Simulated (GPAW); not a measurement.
# AlRu (Pm-3m) in GPAW: a series of runs, part 2 of 2

GPAW 26.7.0. The steps go on from the part before.

## 5. Relaxation of cell and atoms, RPBE

File run.py:

```python
from ase.filters import FrechetCellFilter
from ase.io import read, write
from ase.optimize import LBFGS
from gpaw import GPAW, PW

atoms = read('AlRu.xyz')

calc = GPAW(mode=PW(600),
            xc='RPBE',
            kpts={'size': (9, 9, 9), 'gamma': True},
            occupations={'name': 'fermi-dirac', 'width': 0.05},
            nbands=20,
            convergence={'density': 1e-05, 'forces': 0.0001},
            maxiter=150,
            txt='gpaw.txt')
atoms.calc = calc
opt = LBFGS(FrechetCellFilter(atoms), trajectory='relax.traj', logfile='-')
done = opt.run(fmax=0.02, steps=100)
calc.write('gs.gpw')
write('result.traj', atoms)
print('Converged:', done)
print('Cell:', atoms.cell.cellpar().round(4))
print('Volume:', round(atoms.get_volume(), 4))
print(atoms.get_scaled_positions().round(5))
```

File AlRu.xyz:

```xyz
2
Lattice="2.9916000000 0.0000000000 0.0000000000 0.0000000000 2.9916000000 0.0000000000 0.0000000000 0.0000000000 2.9916000000" Properties=species:S:1:pos:R:3 pbc="T T T"
Ru     1.4958000000      1.4958000000      1.4958000000
Al     0.0000000000      0.0000000000      0.0000000000
```

Potentials or basis: the program's PAW data sets (release 1.2.1) made for this functional, pw.

Started as:

```
> OMP_NUM_THREADS=1 python run.py
```

gpaw.txt:

```text
__  _  _
 | _ |_)|_||  |
 |__||  | ||/\| - 26.7.0

Input parameters:
  mode=PW(ecut=600.0),
  convergence={'density': 1e-05, 'forces': 0.0001},
  kpts=MonkhorstPack(size=(9, 9, 9), gamma=True),
  maxiter=150,
  nbands=20,
  occupations=Occupations(name='fermi-dirac', width=0.05),
  xc=XC(name='RPBE')

Diagonalizing LCAO Hamiltonian
Converting LCAO to pw mode
   .------.
  /|      |
 * |      |
 | |  Ru  |
 | .------.
 |/      /
 Al-----*

Atoms  # Å, Bohr magnetons
|   | symbol |        x |        y |        z |    initial magnetic moments |
|---|--------|----------|----------|----------|-----------------------------|
| 0 |     Ru | 1.495800 | 1.495800 | 1.495800 | ( 0.0000,  0.0000,  0.0000) |
| 1 |     Al | 0.000000 | 0.000000 | 0.000000 | ( 0.0000,  0.0000,  0.0000) |

Unit cell  # Å
| periodic |        x |        y |        z |  lengths |    angles |
|----------|----------|----------|----------|----------|-----------|
|      yes | 2.991600 | 0.000000 | 0.000000 | 2.991600 | 90.000000 |
|      yes | 0.000000 | 2.991600 | 0.000000 | 2.991600 | 90.000000 |
|      yes | 0.000000 | 0.000000 | 2.991600 | 2.991600 | 90.000000 |

Number of symmetries: 48
Symmetry operations  # r_c * U_cc + t_c -> r_c
|    | kind |            matrix            |
|----|------|------------------------------|
|  0 |  E   |  1, 0, 0,  0, 1, 0,  0, 0, 1 |
|  1 |  σ   |  1, 0, 0,  0, 1, 0,  0, 0,-1 |
|  2 |  σ   |  1, 0, 0,  0, 0, 1,  0, 1, 0 |
|  3 |  C4  |  1, 0, 0,  0, 0, 1,  0,-1, 0 |
|  4 |  C4  |  1, 0, 0,  0, 0,-1,  0, 1, 0 |
|  5 |  σ   |  1, 0, 0,  0, 0,-1,  0,-1, 0 |
|  6 |  σ   |  1, 0, 0,  0,-1, 0,  0, 0, 1 |
|  7 |  C2  |  1, 0, 0,  0,-1, 0,  0, 0,-1 |
|  8 |  σ   |  0, 1, 0,  1, 0, 0,  0, 0, 1 |
|  9 |  C2  |  0, 1, 0,  1, 0, 0,  0, 0,-1 |
| 10 |  C3  |  0, 1, 0,  0, 0, 1,  1, 0, 0 |
| 11 |  S6  |  0, 1, 0,  0, 0, 1, -1, 0, 0 |
[... 224 lines left out ...]
No gap
No difference between direct/indirect transitions

Stress tensor  # eV/Ang^3
|         x |         y |         z |
|-----------|-----------|-----------|
| -0.043179 | -0.000000 |  0.000000 |
| -0.000000 | -0.043179 |  0.000000 |
|  0.000000 |  0.000000 | -0.043179 |

Forces  # eV/Ang
|        x |        y |        z |
|----------|----------|----------|
| -0.00000 | -0.00000 | -0.00000 |  # Ru   0
|  0.00000 |  0.00000 |  0.00000 |  # Al   1

Interpolating wave functions to new cell

            Ru

       Al

Atoms  # Å, Bohr magnetons
|   | symbol |        x |        y |        z |    initial magnetic moments |
|---|--------|----------|----------|----------|-----------------------------|
| 0 |     Ru | 1.501989 | 1.501989 | 1.501989 | ( 0.0000,  0.0000,  0.0000) |
| 1 |     Al | 0.000000 | 0.000000 | 0.000000 | ( 0.0000,  0.0000,  0.0000) |

Unit cell  # Å
| periodic |        x |        y |        z |  lengths |    angles |
|----------|----------|----------|----------|----------|-----------|
|      yes | 3.003977 | 0.000000 | 0.000000 | 3.003977 | 90.000000 |
|      yes | 0.000000 | 3.003977 | 0.000000 | 3.003977 | 90.000000 |
|      yes | 0.000000 | 0.000000 | 3.003977 | 3.003977 | 90.000000 |

Number of symmetries: 48
Symmetry operations  # r_c * U_cc + t_c -> r_c
|    | kind |            matrix            |
|----|------|------------------------------|
|  0 |  E   |  1, 0, 0,  0, 1, 0,  0, 0, 1 |
|  1 |  σ   |  1, 0, 0,  0, 1, 0,  0, 0,-1 |
|  2 |  σ   |  1, 0, 0,  0, 0, 1,  0, 1, 0 |
|  3 |  C4  |  1, 0, 0,  0, 0, 1,  0,-1, 0 |
|  4 |  C4  |  1, 0, 0,  0, 0,-1,  0, 1, 0 |
|  5 |  σ   |  1, 0, 0,  0, 0,-1,  0,-1, 0 |
|  6 |  σ   |  1, 0, 0,  0,-1, 0,  0, 0, 1 |
|  7 |  C2  |  1, 0, 0,  0,-1, 0,  0, 0,-1 |
|  8 |  σ   |  0, 1, 0,  1, 0, 0,  0, 0, 1 |
|  9 |  C2  |  0, 1, 0,  1, 0, 0,  0, 0,-1 |
| 10 |  C3  |  0, 1, 0,  0, 0, 1,  1, 0, 0 |
| 11 |  S6  |  0, 1, 0,  0, 0, 1, -1, 0, 0 |
[... 223 lines left out ...]
No gap
No difference between direct/indirect transitions

Stress tensor  # eV/Ang^3
|         x |         y |         z |
|-----------|-----------|-----------|
| -0.026368 | -0.000000 |  0.000000 |
| -0.000000 | -0.026368 |  0.000000 |
|  0.000000 |  0.000000 | -0.026368 |

Forces  # eV/Ang
|       x |       y |       z |
|---------|---------|---------|
| 0.00000 | 0.00000 | 0.00000 |  # Ru   0
| 0.00000 | 0.00000 | 0.00000 |  # Al   1

Interpolating wave functions to new cell

            Ru

       Al

Atoms  # Å, Bohr magnetons
|   | symbol |        x |        y |        z |    initial magnetic moments |
|---|--------|----------|----------|----------|-----------------------------|
| 0 |     Ru | 1.512067 | 1.512067 | 1.512067 | ( 0.0000,  0.0000,  0.0000) |
| 1 |     Al | 0.000000 | 0.000000 | 0.000000 | ( 0.0000,  0.0000,  0.0000) |

Unit cell  # Å
| periodic |        x |        y |        z |  lengths |    angles |
|----------|----------|----------|----------|----------|-----------|
|      yes | 3.024133 | 0.000000 | 0.000000 | 3.024133 | 90.000000 |
|      yes | 0.000000 | 3.024133 | 0.000000 | 3.024133 | 90.000000 |
|      yes | 0.000000 | 0.000000 | 3.024133 | 3.024133 | 90.000000 |

Number of symmetries: 48
Symmetry operations  # r_c * U_cc + t_c -> r_c
|    | kind |            matrix            |
|----|------|------------------------------|
|  0 |  E   |  1, 0, 0,  0, 1, 0,  0, 0, 1 |
|  1 |  σ   |  1, 0, 0,  0, 1, 0,  0, 0,-1 |
|  2 |  σ   |  1, 0, 0,  0, 0, 1,  0, 1, 0 |
|  3 |  C4  |  1, 0, 0,  0, 0, 1,  0,-1, 0 |
|  4 |  C4  |  1, 0, 0,  0, 0,-1,  0, 1, 0 |
|  5 |  σ   |  1, 0, 0,  0, 0,-1,  0,-1, 0 |
|  6 |  σ   |  1, 0, 0,  0,-1, 0,  0, 0, 1 |
|  7 |  C2  |  1, 0, 0,  0,-1, 0,  0, 0,-1 |
|  8 |  σ   |  0, 1, 0,  1, 0, 0,  0, 0, 1 |
|  9 |  C2  |  0, 1, 0,  1, 0, 0,  0, 0,-1 |
| 10 |  C3  |  0, 1, 0,  0, 0, 1,  1, 0, 0 |
| 11 |  S6  |  0, 1, 0,  0, 0, 1, -1, 0, 0 |
[... 223 lines left out ...]
No gap
No difference between direct/indirect transitions

Stress tensor  # eV/Ang^3
|         x |         y |         z |
|-----------|-----------|-----------|
| -0.000990 |  0.000000 |  0.000000 |
|  0.000000 | -0.000990 |  0.000000 |
|  0.000000 |  0.000000 | -0.000990 |

Forces  # eV/Ang
|       x |       y |        z |
|---------|---------|----------|
| 0.00000 | 0.00000 | -0.00000 |  # Ru   0
| 0.00000 | 0.00000 | -0.00000 |  # Al   1

# Writing to gs.gpw (mode='')
```

stdout:

```text
Step          Energy          fmax
LBFGS:    0      -13.516436        0.578037
LBFGS:    1      -13.528275        0.357385
LBFGS:    2      -13.536099        0.013687
Converged: True
Cell: [ 3.0241  3.0241  3.0241 90.     90.     90.    ]
Volume: 27.6569
[[0.5 0.5 0.5]
 [0.  0.  0. ]]
```

Results:

- Free energy: -13.5361 eV
- Relaxed volume: 13.83 Å³/atom
- Relaxed cell: a = 3.024 Å, b = 3.024 Å, c = 3.024 Å, α = 90.00°, β = 90.00°, γ = 90.00°
- Space group after relaxing (to 0.05 Å): Pm-3m (No. 221)
- Energy gained by relaxing: 9.6 meV/atom
- Ionic steps: 3
- Pressure after relaxing: 0.2 GPa
- Band gap on the k mesh: none (metal or under the smearing width)

Step by step:
```tsv
step	energy change (eV)	largest force (eV/Å)	pressure (GPa)	volume (Å³)
1	0.0000	0.0000	6.92	26.77
2	-0.0117	0.0000	4.22	27.11
3	-0.0193	0.0000	0.16	27.66
```

Final structure:
```cif
data_structure
_symmetry_space_group_name_H-M 'P 1'
_symmetry_Int_Tables_number 1
_cell_length_a 3.0241
_cell_length_b 3.0241
_cell_length_c 3.0241
_cell_angle_alpha 90.000
_cell_angle_beta 90.000
_cell_angle_gamma 90.000
_cell_volume 27.66
loop_
_atom_site_label
_atom_site_type_symbol
_atom_site_fract_x
_atom_site_fract_y
_atom_site_fract_z
_atom_site_occupancy
Ru1 Ru 0.50000 0.50000 0.50000 1
Al1 Al 0.00000 0.00000 0.00000 1
```

Levels at points of the mesh, in eV from the Fermi level:
| k point | band 8 | band 9 | band 10 | band 11 | band 12 | band 13 |
| --- | --- | --- | --- | --- | --- | --- |
| (0.00, 0.00, 0.00) | 0.22 | 0.22 | 0.22 | 6.05 | 6.05 | 6.05 |

Caveat: the real-space grid changes only in steps as the cell moves. Zero-point motion and thermal expansion aren't in these numbers.

## 6. Relaxation of cell and atoms, revPBE

Edit run.py of step 5 so:

```diff
@@ -2,3 +2,3 @@
 from ase.io import read, write
-from ase.optimize import LBFGS
+from ase.optimize import BFGS
 from gpaw import GPAW, PW
@@ -8,3 +8,3 @@
 calc = GPAW(mode=PW(600),
-            xc='RPBE',
+            xc='revPBE',
             kpts={'size': (9, 9, 9), 'gamma': True},
@@ -16,4 +16,4 @@
 atoms.calc = calc
-opt = LBFGS(FrechetCellFilter(atoms), trajectory='relax.traj', logfile='-')
-done = opt.run(fmax=0.02, steps=100)
+opt = BFGS(FrechetCellFilter(atoms), trajectory='relax.traj', logfile='-')
+done = opt.run(fmax=0.02, steps=60)
 calc.write('gs.gpw')
```

AlRu.xyz is that of step 5.

Potentials or basis: the program's PAW data sets (release 1.2.1) made for this functional, pw.

Started as:

```
> OMP_NUM_THREADS=1 python run.py
```

gpaw.txt:

```text
__  _  _
 | _ |_)|_||  |
 |__||  | ||/\| - 26.7.0

Input parameters:
  mode=PW(ecut=600.0),
  convergence={'density': 1e-05, 'forces': 0.0001},
  kpts=MonkhorstPack(size=(9, 9, 9), gamma=True),
  maxiter=150,
  nbands=20,
  occupations=Occupations(name='fermi-dirac', width=0.05),
  xc=XC(name='revPBE')

Diagonalizing LCAO Hamiltonian
Converting LCAO to pw mode
   .------.
  /|      |
 * |      |
 | |  Ru  |
 | .------.
 |/      /
 Al-----*

Atoms  # Å, Bohr magnetons
|   | symbol |        x |        y |        z |    initial magnetic moments |
|---|--------|----------|----------|----------|-----------------------------|
| 0 |     Ru | 1.495800 | 1.495800 | 1.495800 | ( 0.0000,  0.0000,  0.0000) |
[... 543 lines left out ...]
       Al

Atoms  # Å, Bohr magnetons
|   | symbol |        x |         y |         z |    initial magnetic moments |
|---|--------|----------|-----------|-----------|-----------------------------|
| 0 |     Ru | 1.509837 |  1.509837 |  1.509837 | ( 0.0000,  0.0000,  0.0000) |
| 1 |     Al | 0.000000 | -0.000000 | -0.000000 | ( 0.0000,  0.0000,  0.0000) |

Unit cell  # Å
| periodic |        x |         y |         z |  lengths |    angles |
|----------|----------|-----------|-----------|----------|-----------|
|      yes | 3.019673 |  0.000000 | -0.000000 | 3.019673 | 90.000000 |
|      yes | 0.000000 |  3.019673 | -0.000000 | 3.019673 | 90.000000 |
|      yes | 0.000000 | -0.000000 |  3.019673 | 3.019673 | 90.000000 |

Number of symmetries: 48
Symmetry operations  # r_c * U_cc + t_c -> r_c
|    | kind |            matrix            |
|----|------|------------------------------|
|  0 |  E   |  1, 0, 0,  0, 1, 0,  0, 0, 1 |
|  1 |  σ   |  1, 0, 0,  0, 1, 0,  0, 0,-1 |
|  2 |  σ   |  1, 0, 0,  0, 0, 1,  0, 1, 0 |
|  3 |  C4  |  1, 0, 0,  0, 0, 1,  0,-1, 0 |
|  4 |  C4  |  1, 0, 0,  0, 0,-1,  0, 1, 0 |
|  5 |  σ   |  1, 0, 0,  0, 0,-1,  0,-1, 0 |
|  6 |  σ   |  1, 0, 0,  0,-1, 0,  0, 0, 1 |
|  7 |  C2  |  1, 0, 0,  0,-1, 0,  0, 0,-1 |
|  8 |  σ   |  0, 1, 0,  1, 0, 0,  0, 0, 1 |
[... 229 lines left out ...]
Stress tensor  # eV/Ang^3
|         x |         y |         z |
|-----------|-----------|-----------|
| -0.000746 | -0.000000 |  0.000000 |
| -0.000000 | -0.000746 |  0.000000 |
|  0.000000 |  0.000000 | -0.000746 |

Forces  # eV/Ang
|        x |       y |        z |
|----------|---------|----------|
| -0.00000 | 0.00000 | -0.00000 |  # Ru   0
|  0.00000 | 0.00000 | -0.00000 |  # Al   1

# Writing to gs.gpw (mode='')
```

stdout:

```text
Step          Energy          fmax
BFGS:    0      -13.697157        0.498687
BFGS:    1      -13.706005        0.308505
BFGS:    2      -13.711887        0.010277
Converged: True
Cell: [ 3.0197  3.0197  3.0197 90.     90.     90.    ]
Volume: 27.5347
[[0.5 0.5 0.5]
 [0.  0.  0. ]]
```

What came out:

```yaml
Free_energy: -13.7119 eV
Relaxed_volume: 13.77 Å³/atom
Relaxed_cell: a = 3.020 Å, b = 3.020 Å, c = 3.020 Å, α = 90.00°, β = 90.00°, γ = 90.00°
Space_group_after_relaxing_to_0.05_Å: Pm-3m (No. 221)
Energy_gained_by_relaxing: 7.2 meV/atom
Ionic_steps: 3
Pressure_after_relaxing: 0.1 GPa
Band_gap_on_the_k_mesh: none (metal or under the smearing width)
```

The path:
| step | energy change (eV) | largest force (eV/Å) | pressure (GPa) | volume (Å³) |
| --- | --- | --- | --- | --- |
| 1 | 0.0000 | 0.0000 | 5.97 | 26.77 |
| 2 | -0.0087 | 0.0000 | 3.65 | 27.06 |
| 3 | -0.0144 | 0.0000 | 0.12 | 27.53 |

Final structure:
```xyz
2
Lattice="3.0197 0.0000 0.0000 0.0000 3.0197 0.0000 0.0000 0.0000 3.0197" Properties=species:S:1:pos:R:3 pbc="T T T"
Ru    1.5098    1.5098    1.5098
Al    0.0000    0.0000    0.0000
```

Levels at points of the mesh, in eV from the Fermi level:
| k point | band 6 | band 7 | band 8 | band 9 | band 10 | band 11 | band 12 | band 13 | band 14 | band 15 |
| --- | --- | --- | --- | --- | --- | --- | --- | --- | --- | --- |
| (0.00, 0.00, 0.00) | -3.33 | -3.33 | 0.23 | 0.23 | 0.23 | 6.06 | 6.06 | 6.06 | 10.83 | 10.83 |

Caveat: the real-space grid changes only in steps as the cell moves.

## 7. The runs side by side

| level | potentials or basis | optimizer | max steps | gap on the mesh (eV) | pressure (GPa) | relaxed volume (Å³/atom) |
| --- | --- | --- | --- | --- | --- | --- |
| PBE | GPAW PAW data sets (gpaw-data 1.2.1), pw | FIRE | 60 | none | -0.1 | 13.60 |
| LDA | the program's PAW data sets (release 1.2.1) made for this functional, pw | FIRE | 60 | none | 0.2 | 12.91 |
| PBEsol | PAW data sets generated in the run's folder for this functional, pw | BFGS | 100 | none | 0.0 | 13.22 |
| RPBE | the program's PAW data sets (release 1.2.1) made for this functional, pw | LBFGS | 100 | none | 0.2 | 13.83 |
| revPBE | the program's PAW data sets (release 1.2.1) made for this functional, pw | BFGS | 60 | none | 0.1 | 13.77 |

Alike in all rows: task relaxation of cell and atoms; no spin polarisation; cell relaxed; k mesh 9 × 9 × 9; cutoff (eV) 600; smearing fermi-dirac 0.05 eV.

Caveats: the real-space grid changes only in steps as the cell moves.

Absolute energies hang on the potentials; compare differences alone.
